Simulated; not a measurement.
## HgPt: convergence with smearing width

HgPt:

```
Hg Pt
1.0
     2.97100    0.00000    0.00000
     0.00000    2.97100    0.00000
     0.00000    0.00000    3.82500
Hg Pt
1 1
Direct
  0.00000 0.00000 0.00000
  0.50000 0.50000 0.50000
```

```yaml
Program: an electronic-structure code
Task: convergence study
Functional: r2SCAN
Potentials_or_basis: built-in PAW
Cutoff: "500 eV (not typed: the program's choice for these potentials)"
k_mesh: 8 × 8 × 6
Occupations: fermi-dirac, width 0.3 eV
Spin: no spin polarisation
```

These are the settings of the first run; the series varies smearing width, with any setting tied to it.

Hardware: 2 threads of Arm Neoverse V1, on a shared host.

| smearing width | energy less the tightest run, at zero smearing (meV/atom) | pressure (GPa) | SCF cycles | CPU time (s) | peak memory (GiB) |
| --- | --- | --- | --- | --- | --- |
| 0.3 eV | 8.41 | 8.05 | 7 | 6.2 | 0.41 |
| 0.2 eV | 1.81 | 7.71 | 7 | 6.2 | 0.41 |
| 0.15 eV | 0.15 | 7.62 | 7 | 6.1 | 0.41 |
| 0.1 eV | -0.46 | 7.58 | 7 | 6.1 | 0.41 |
| 0.05 eV | -0.26 | 7.57 | 7 | 6.2 | 0.41 |
| 0.025 eV | -0.10 | 7.54 | 7 | 6.2 | 0.41 |
| 0.01 eV | -0.03 | 7.51 | 7 | 6.2 | 0.41 |
| 0.005 eV | 0.00 | 7.51 | 7 | 6.2 | 0.41 |

Against the tightest run, the energy stays within 1 meV/atom from 0.15 eV on; the pressure stays within 0.1 GPa from 0.1 eV on. Narrower smearing needs a denser k mesh, so at a fixed mesh the narrowest width isn't the most accurate. The tightest run that finished is the yardstick and may itself not be fully converged.

Caveat, for the tightest run too: the PAW data sets come from PBE, with cores solved anew for the run's functional, which leaves a small shift of forces and pressure. The run has no spin-orbit coupling, so splittings on Hg, Pt are missing.
